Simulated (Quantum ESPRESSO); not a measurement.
# HgSe (F-43m) in Quantum ESPRESSO: further runs

Runs on HgSe. Level: PBE. Tasks: band structure.

All numbers are computed with Quantum ESPRESSO 7.5; they aren't measurements. Logs are shortened: lines on timing, memory, paths and dates and some standing lists are left out, and cuts for length are marked.

## (1) The structure

The structure is cubic, space group F-43m (No. 216). Conventional cell: a = 6.078 Å, b = 6.078 Å, c = 6.078 Å, α = 90.00°, β = 90.00°, γ = 90.00°. Around Hg (site symmetry -43m) lie 4 Se at 2.63 Å. Se (site symmetry -43m) has 4 Hg at 2.63 Å as nearest neighbours.

## (2) Band structure, PBE

pw.in reads:

```
&CONTROL
  calculation = 'scf'
  prefix = 'pwscf'
  outdir = './tmp'
  pseudo_dir = './pseudo'
  tprnfor = .true.
  tstress = .true.
  disk_io = 'low'
/
&SYSTEM
  ibrav = 0
  nat = 2
  ntyp = 2
  ecutwfc = 86
  nbnd = 26
  occupations = 'smearing'
  smearing = 'fd'
  degauss = 0.00367493
/
&ELECTRONS
  conv_thr = 4d-10
  electron_maxstep = 120
  mixing_beta = 0.5
/
ATOMIC_SPECIES
Hg   200.5920 Hg.upf
Se    78.9710 Se.upf
CELL_PARAMETERS angstrom
   0.0000000000    3.0390000000    3.0390000000
   3.0390000000    0.0000000000    3.0390000000
   3.0390000000    3.0390000000    0.0000000000
ATOMIC_POSITIONS angstrom
Hg     0.0000000000    0.0000000000    0.0000000000
Se     4.5585000000    4.5585000000    4.5585000000
K_POINTS automatic
8 8 8 0 0 0
```

bands.in reads:

```
&CONTROL
  calculation = 'bands'
  prefix = 'pwscf'
  outdir = './tmp'
  pseudo_dir = './pseudo'
  disk_io = 'low'
  verbosity = 'high'
/
&SYSTEM
  ibrav = 0
  nat = 2
  ntyp = 2
  ecutwfc = 86
  nbnd = 26
  occupations = 'smearing'
  smearing = 'fd'
  degauss = 0.00367493
/
&ELECTRONS
  conv_thr = 1d-08
  electron_maxstep = 120
  mixing_beta = 0.5
  diago_full_acc = .true.
  startingwfc = 'random'
/
ATOMIC_SPECIES
Hg   200.5920 Hg.upf
Se    78.9710 Se.upf
CELL_PARAMETERS angstrom
   0.0000000000    3.0390000000    3.0390000000
   3.0390000000    0.0000000000    3.0390000000
   3.0390000000    3.0390000000    0.0000000000
ATOMIC_POSITIONS angstrom
Hg     0.0000000000    0.0000000000    0.0000000000
Se     4.5585000000    4.5585000000    4.5585000000
K_POINTS crystal
60
 0.0000000000  0.0000000000  0.0000000000 1
 0.0625000000  0.0000000000  0.0625000000 1
 0.1250000000  0.0000000000  0.1250000000 1
 0.1875000000  0.0000000000  0.1875000000 1
 0.2500000000  0.0000000000  0.2500000000 1
 0.3125000000  0.0000000000  0.3125000000 1
 0.3750000000  0.0000000000  0.3750000000 1
 0.4375000000  0.0000000000  0.4375000000 1
 0.5000000000  0.0000000000  0.5000000000 1
 0.5000000000  0.0625000000  0.5625000000 1
 0.5000000000  0.1250000000  0.6250000000 1
 0.5000000000  0.1875000000  0.6875000000 1
 0.5000000000  0.2500000000  0.7500000000 1
 0.4375000000  0.3125000000  0.7500000000 1
 0.3750000000  0.3750000000  0.7500000000 1
 0.3375000000  0.3375000000  0.6750000000 1
 0.3000000000  0.3000000000  0.6000000000 1
 0.2625000000  0.2625000000  0.5250000000 1
 0.2250000000  0.2250000000  0.4500000000 1
 0.1875000000  0.1875000000  0.3750000000 1
 0.1500000000  0.1500000000  0.3000000000 1
 0.1125000000  0.1125000000  0.2250000000 1
 0.0750000000  0.0750000000  0.1500000000 1
 0.0375000000  0.0375000000  0.0750000000 1
 0.0000000000  0.0000000000  0.0000000000 1
 0.0625000000  0.0625000000  0.0625000000 1
 0.1250000000  0.1250000000  0.1250000000 1
 0.1875000000  0.1875000000  0.1875000000 1
 0.2500000000  0.2500000000  0.2500000000 1
 0.3125000000  0.3125000000  0.3125000000 1
 0.3750000000  0.3750000000  0.3750000000 1
 0.4375000000  0.4375000000  0.4375000000 1
 0.5000000000  0.5000000000  0.5000000000 1
 0.5250000000  0.4500000000  0.5250000000 1
 0.5500000000  0.4000000000  0.5500000000 1
 0.5750000000  0.3500000000  0.5750000000 1
 0.6000000000  0.3000000000  0.6000000000 1
 0.6250000000  0.2500000000  0.6250000000 1
 0.5833333333  0.2500000000  0.6666666667 1
 0.5416666667  0.2500000000  0.7083333333 1
 0.5000000000  0.2500000000  0.7500000000 1
 0.5000000000  0.2857142857  0.7142857143 1
 0.5000000000  0.3214285714  0.6785714286 1
 0.5000000000  0.3571428571  0.6428571429 1
 0.5000000000  0.3928571429  0.6071428571 1
 0.5000000000  0.4285714286  0.5714285714 1
 0.5000000000  0.4642857143  0.5357142857 1
 0.5000000000  0.5000000000  0.5000000000 1
 0.4821428571  0.4821428571  0.5357142857 1
 0.4642857143  0.4642857143  0.5714285714 1
 0.4464285714  0.4464285714  0.6071428571 1
 0.4285714286  0.4285714286  0.6428571429 1
 0.4107142857  0.4107142857  0.6785714286 1
 0.3928571429  0.3928571429  0.7142857143 1
 0.3750000000  0.3750000000  0.7500000000 1
 0.6250000000  0.2500000000  0.6250000000 1
 0.5937500000  0.1875000000  0.5937500000 1
 0.5625000000  0.1250000000  0.5625000000 1
 0.5312500000  0.0625000000  0.5312500000 1
 0.5000000000  0.0000000000  0.5000000000 1
```

Potentials or basis: PseudoDojo 0.4.1 SR PBE standard.

On the command line:

```bash
$ OMP_NUM_THREADS=1 pw.x -in pw.in > pw.out
$ OMP_NUM_THREADS=1 pw.x -in bands.in > bands.out
```

pw.out:

```text
This program is part of the open-source Quantum ESPRESSO suite
     for quantum simulation of materials; please cite
[... 9 lines left out ...]
     --------------------
     sticks:   dense  smooth     PW     G-vecs:    dense   smooth      PW
     Sum        1555    1555    451                40821    40821    6375

     Using Slab Decomposition

     bravais-lattice index     =            0
     lattice parameter (alat)  =       8.1217  a.u.
     unit-cell volume          =     378.8076 (a.u.)^3
     number of atoms/cell      =            2
     number of atomic types    =            2
     number of electrons       =        36.00
     number of Kohn-Sham states=           26
     kinetic-energy cutoff     =      86.0000  Ry
     charge density cutoff     =     344.0000  Ry
     scf convergence threshold =      4.0E-10
     mixing beta               =       0.5000
     number of iterations used =            8  plain     mixing
     Exchange-correlation= PBE
                           (   1   4   3   4   0   0   0)

     celldm(1)=   8.121656  celldm(2)=   0.000000  celldm(3)=   0.000000
     celldm(4)=   0.000000  celldm(5)=   0.000000  celldm(6)=   0.000000

     crystal axes: (cart. coord. in units of alat)
               a(1) = (   0.000000   0.707107   0.707107 )
               a(2) = (   0.707107   0.000000   0.707107 )
               a(3) = (   0.707107   0.707107   0.000000 )

     reciprocal axes: (cart. coord. in units 2 pi/alat)
               b(1) = ( -0.707107  0.707107  0.707107 )
               b(2) = (  0.707107 -0.707107  0.707107 )
               b(3) = (  0.707107  0.707107 -0.707107 )

     PseudoPot. # 1 for Hg read from file:
     Hg.upf
     Pseudo is Norm-conserving + core correction, Zval = 20.0
     Generated using ONCVPSP code by D. R. Hamann
     Using radial grid of 1262 points,  7 beta functions with:
                l(1) =   0
                l(2) =   0
                l(3) =   1
                l(4) =   1
                l(5) =   2
                l(6) =   2
                l(7) =   3

     PseudoPot. # 2 for Se read from file:
     Se.upf
     Pseudo is Norm-conserving + core correction, Zval = 16.0
     Generated using ONCVPSP code by D. R. Hamann
     Using radial grid of 1214 points,  6 beta functions with:
                l(1) =   0
                l(2) =   0
                l(3) =   1
                l(4) =   1
                l(5) =   2
                l(6) =   2

     atomic species   valence    mass     pseudopotential
     Hg               20.00   200.59200     Hg( 1.00)
     Se               16.00    78.97100     Se( 1.00)

     24 Sym. Ops. (no inversion) found

   Cartesian axes

     site n.     atom                  positions (alat units)
         1        Hg     tau(   1) = (   0.0000000   0.0000000   0.0000000  )
         2        Se     tau(   2) = (   1.0606602   1.0606602   1.0606602  )

     number of k points=    29  Fermi-Dirac smearing, width (Ry)=  0.0037
                       cart. coord. in units 2pi/alat
        k(    1) = (   0.0000000   0.0000000   0.0000000), wk =   0.0039062
        k(    2) = (   0.0883883   0.0883883  -0.0883883), wk =   0.0312500
        k(    3) = (   0.1767767   0.1767767  -0.1767767), wk =   0.0312500
        k(    4) = (   0.2651650   0.2651650  -0.2651650), wk =   0.0312500
        k(    5) = (  -0.3535534  -0.3535534   0.3535534), wk =   0.0156250
        k(    6) = (   0.1767767   0.0000000   0.0000000), wk =   0.0234375
[... 21 lines left out ...]
        k(   28) = (  -0.7071068   0.1767767  -0.0000000), wk =   0.0468750
        k(   29) = (  -0.7071068   0.3535534   0.0000000), wk =   0.0234375

     Dense  grid:    40821 G-vectors     FFT dimensions: (  48,  48,  48)

     Initial potential from superposition of free atoms

     starting charge      35.9999, renormalised to      36.0000
     Starting wfcs are   19 randomized atomic wfcs +    7 random wfcs

     Self-consistent Calculation

     iteration #  1     ecut=    86.00 Ry     beta= 0.50
     Davidson diagonalization with overlap
     ethr =  1.00E-02,  avg # of iterations =  5.2

     Threshold (ethr) on eigenvalues was too large:
     Diagonalizing with lowered threshold

     Davidson diagonalization with overlap
     ethr =  1.97E-04,  avg # of iterations =  2.7

     total energy              =    -575.71779238 Ry
     estimated scf accuracy    <       0.07104713 Ry
[... 50 lines left out ...]
     iteration #  9     ecut=    86.00 Ry     beta= 0.50
     Davidson diagonalization with overlap
     ethr =  1.47E-12,  avg # of iterations =  2.1

     End of self-consistent calculation

          k = 0.0000 0.0000 0.0000 (  5029 PWs)   bands (ev):

  -105.5445 -53.8833 -53.8833 -53.8833 -38.4283 -38.4283 -38.4283 -38.4245
   -38.4245  -4.3388   1.9696   1.9696   1.9696   2.7179   2.7179   8.2014
     9.1403   9.1403   9.1403  14.6399  14.6399  14.6399  17.6619  20.5084
    20.5085  21.0221
[... 24 lines left out ...]
  -105.5445 -53.8837 -53.8833 -53.8833 -38.4285 -38.4283 -38.4283 -38.4244
   -38.4244  -3.8573   2.1420   2.1420   2.7661   2.7661   3.0434   3.6169
     8.1641   8.1641  10.2559  15.4086  15.4086  16.1392  18.3657  20.9173
    20.9173  21.8114

          k = 0.1768 0.0000 0.0000 (  5065 PWs)   bands (ev):

  -105.5445 -53.8833 -53.8833 -53.8833 -38.4283 -38.4283 -38.4283 -38.4245
   -38.4244  -4.2495   1.9696   2.0298   2.0298   2.6939   2.7343   7.2184
     8.7273   8.7273  10.1938  13.7774  15.1562  15.1562  18.4189  19.1503
    20.5333  21.5592
[... 31 lines left out ...]
  -105.5445 -53.8835 -53.8833 -53.8833 -38.4284 -38.4283 -38.4283 -38.4244
   -38.4244  -4.0013   2.1090   2.1237   2.2631   2.6963   2.7654   5.3585
     7.6700   8.5515  10.8908  14.5620  15.2171  15.4015  18.7672  19.5226
    20.4559  22.3562

          k = 0.0000-0.1768 0.1768 (  5084 PWs)   bands (ev):

  -105.5445 -53.8834 -53.8833 -53.8833 -38.4284 -38.4283 -38.4283 -38.4245
   -38.4244  -4.1714   2.0357   2.0383   2.0777   2.6953   2.7359   6.5329
     8.2805   8.9020  10.4080  14.0644  15.0222  15.2703  18.7806  19.3811
    19.7338  21.3929

          k = 0.3536 0.0000 0.0000 (  5073 PWs)   bands (ev):

  -105.5445 -53.8835 -53.8833 -53.8833 -38.4284 -38.4283 -38.4283 -38.4245
   -38.4244  -4.0268   2.0094   2.1921   2.1921   2.6635   2.7743   5.9477
     7.8772   7.8772  11.4172  12.7491  16.3921  16.3921  17.0566  20.6035
    21.6479  23.0738
[... 17 lines left out ...]
  -105.5445 -53.8836 -53.8835 -53.8834 -38.4285 -38.4283 -38.4283 -38.4244
   -38.4244  -3.7681   2.1910   2.2787   2.6626   2.7382   3.0503   4.0002
     6.4741   7.7211  11.8670  14.3143  16.1515  16.4140  18.5374  19.9132
    21.6292  23.1128

          k = 0.0000-0.3536 0.3536 (  5090 PWs)   bands (ev):

  -105.5445 -53.8836 -53.8834 -53.8833 -38.4284 -38.4283 -38.4283 -38.4244
   -38.4244  -3.8616   2.1790   2.1986   2.5039   2.6973   2.8158   4.7127
     6.7287   8.1630  11.6451  14.6936  15.1019  15.9215  18.9224  20.1838
    21.6334  21.9896

          k = 0.5303-0.0000 0.0000 (  5093 PWs)   bands (ev):

  -105.5445 -53.8836 -53.8834 -53.8834 -38.4285 -38.4283 -38.4283 -38.4245
   -38.4244  -3.7941   2.0961   2.3866   2.3866   2.7955   2.8146   4.7476
     7.1297   7.1297  11.9150  12.2622  17.0983  17.9453  17.9453  20.6913
    23.0761  23.5689

          k =-0.0884-0.6187 0.6187 (  5107 PWs)   bands (ev):

  -105.5445 -53.8836 -53.8834 -53.8834 -38.4285 -38.4283 -38.4283 -38.4245
   -38.4244  -3.7200   2.1547   2.4308   2.4602   2.8125   3.0404   4.1870
     6.6798   7.0164  12.0140  12.6383  17.0281  18.0984  18.6015  21.1215
    22.1332  22.5292

          k = 0.0000-0.5303 0.5303 (  5108 PWs)   bands (ev):

  -105.5445 -53.8836 -53.8835 -53.8834 -38.4285 -38.4283 -38.4283 -38.4244
   -38.4244  -3.7098   2.2000   2.3886   2.5599   2.7723   3.2479   3.8796
     6.2465   7.2545  12.0774  13.6289  17.1010  17.3698  17.5621  20.5865
    22.6269  23.4031

          k =-0.7071 0.0000 0.0000 (  5104 PWs)   bands (ev):

  -105.5445 -53.8837 -53.8834 -53.8834 -38.4285 -38.4283 -38.4283 -38.4245
   -38.4244  -3.6950   2.1258   2.4803   2.4803   2.8315   3.0889   4.0454
     6.8326   6.8326  11.9298  12.1451  17.5950  19.0046  19.0046  20.7342
    22.1698  22.1698

          k = 0.3536 0.1768 0.0000 (  5104 PWs)   bands (ev):

  -105.5445 -53.8835 -53.8834 -53.8833 -38.4284 -38.4283 -38.4283 -38.4244
   -38.4244  -3.9785   2.0855   2.1781   2.2501   2.6889   2.7762   5.4862
     7.4454   8.1709  11.4243  13.5458  15.3924  16.2321  18.1206  20.5407
    21.2508  22.0055
[... 24 lines left out ...]
  -105.5445 -53.8836 -53.8835 -53.8834 -38.4285 -38.4283 -38.4283 -38.4244
   -38.4244  -3.7201   2.2274   2.3452   2.5776   2.7434   3.1925   3.9658
     6.3917   7.0991  12.3798  13.8405  15.7145  17.3395  18.4712  21.0356
    21.8866  22.9172

          k = 0.0000-0.3536 0.5303 (  5124 PWs)   bands (ev):

  -105.5445 -53.8836 -53.8835 -53.8834 -38.4285 -38.4284 -38.4283 -38.4244
   -38.4244  -3.7445   2.2333   2.2930   2.6384   2.7118   3.0748   4.0951
     6.3220   7.3864  12.3186  14.4054  15.0758  17.4840  18.1310  20.2339
    22.4837  23.1685

          k =-0.7071 0.1768-0.0000 (  5090 PWs)   bands (ev):

  -105.5445 -53.8836 -53.8835 -53.8834 -38.4285 -38.4283 -38.4283 -38.4244
   -38.4244  -3.6955   2.1953   2.4181   2.5127   2.7900   3.2174   3.9425
     6.6068   6.7719  12.3167  12.8707  17.1168  17.1924  19.1947  21.3408
    21.8571  22.0816

          k =-0.7071 0.3536 0.0000 (  5124 PWs)   bands (ev):

  -105.5445 -53.8836 -53.8835 -53.8834 -38.4285 -38.4284 -38.4283 -38.4244
   -38.4244  -3.6960   2.2637   2.3701   2.6359   2.6633   3.3381   3.8348
     6.3927   6.7181  12.7612  14.2786  15.2383  16.6131  19.3666  21.5248
    21.6342  22.1778

     the Fermi energy is     9.1954 ev

!    total energy              =    -575.73910113 Ry
     estimated scf accuracy    <          4.0E-11 Ry
     smearing contrib. (-TS)   =      -0.00004423 Ry
     internal energy E=F+TS    =    -575.73905690 Ry

     The total energy is F=E-TS. E is the sum of the following terms:
     one-electron contribution =    -342.25542675 Ry
     hartree contribution      =     176.72979866 Ry
     xc contribution           =    -103.66776217 Ry
     ewald contribution        =    -306.54566663 Ry

     convergence has been achieved in   9 iterations

     Forces acting on atoms (cartesian axes, Ry/au):

     atom    1 type  1   force =     0.00000000    0.00000000   -0.00000000
     atom    2 type  2   force =     0.00000000    0.00000000    0.00000000

     Total force =     0.000000     Total SCF correction =     0.000000

     Computing stress (Cartesian axis) and pressure

          total   stress  (Ry/bohr**3)                   (kbar)     P=       46.30
   0.00031471  -0.00000000  -0.00000000           46.30       -0.00       -0.00
  -0.00000000   0.00031471  -0.00000000           -0.00       46.30       -0.00
  -0.00000000  -0.00000000   0.00031471           -0.00       -0.00       46.30

=------------------------------------------------------------------------------=
   JOB DONE.
=------------------------------------------------------------------------------=
```

Wall time 91 s (1 thread of INTEL XEON PLATINUM 8581C at 2.30GHz (Emerald Rapids), shared host); peak memory 0.17 GiB.

What came out:

* Free energy: -7833.3295 eV
* Pressure: 4.6 GPa
* Band gap on the k mesh: none (metal or under the smearing width)

Levels at the corners of the path, in eV from the Fermi level:
| point | band 14 | band 15 | band 16 | band 17 | band 18 | band 19 | band 20 | band 21 | band 22 | band 23 |
| --- | --- | --- | --- | --- | --- | --- | --- | --- | --- | --- |
| Γ | -6.48 | -6.48 | -0.99 | -0.06 | -0.06 | -0.06 | 5.44 | 5.44 | 5.44 | 8.47 |
| X | -6.36 | -6.11 | -5.15 | -2.36 | -2.36 | 2.73 | 2.95 | 8.40 | 9.81 | 9.81 |
| W | -6.53 | -5.86 | -5.36 | -2.80 | -2.48 | 3.57 | 5.08 | 6.04 | 7.42 | 10.17 |
| K | -6.42 | -5.95 | -5.32 | -2.95 | -1.94 | 2.88 | 4.43 | 7.91 | 8.17 | 8.37 |
| Γ | -6.48 | -6.48 | -0.99 | -0.06 | -0.06 | -0.06 | 5.44 | 5.44 | 5.44 | 8.47 |
| L | -6.43 | -6.15 | -5.58 | -1.03 | -1.03 | 1.06 | 6.21 | 6.21 | 6.94 | 9.17 |
| U | -6.42 | -5.95 | -5.32 | -2.95 | -1.94 | 2.88 | 4.43 | 7.91 | 8.17 | 8.37 |
| W | -6.53 | -5.86 | -5.36 | -2.80 | -2.48 | 3.57 | 5.08 | 6.04 | 7.42 | 10.17 |
| L | -6.43 | -6.15 | -5.58 | -1.03 | -1.03 | 1.06 | 6.21 | 6.21 | 6.94 | 9.17 |
| K | -6.42 | -5.95 | -5.32 | -2.95 | -1.94 | 2.88 | 4.43 | 7.91 | 8.17 | 8.37 |
| U | -6.42 | -5.95 | -5.32 | -2.95 | -1.94 | 2.88 | 4.43 | 7.91 | 8.17 | 8.37 |
| X | -6.36 | -6.11 | -5.15 | -2.36 | -2.36 | 2.73 | 2.95 | 8.40 | 9.81 | 9.81 |

Caveat: spin-orbit coupling is left out, which moves the levels of the heavy elements.

[end of part 1 of 2]
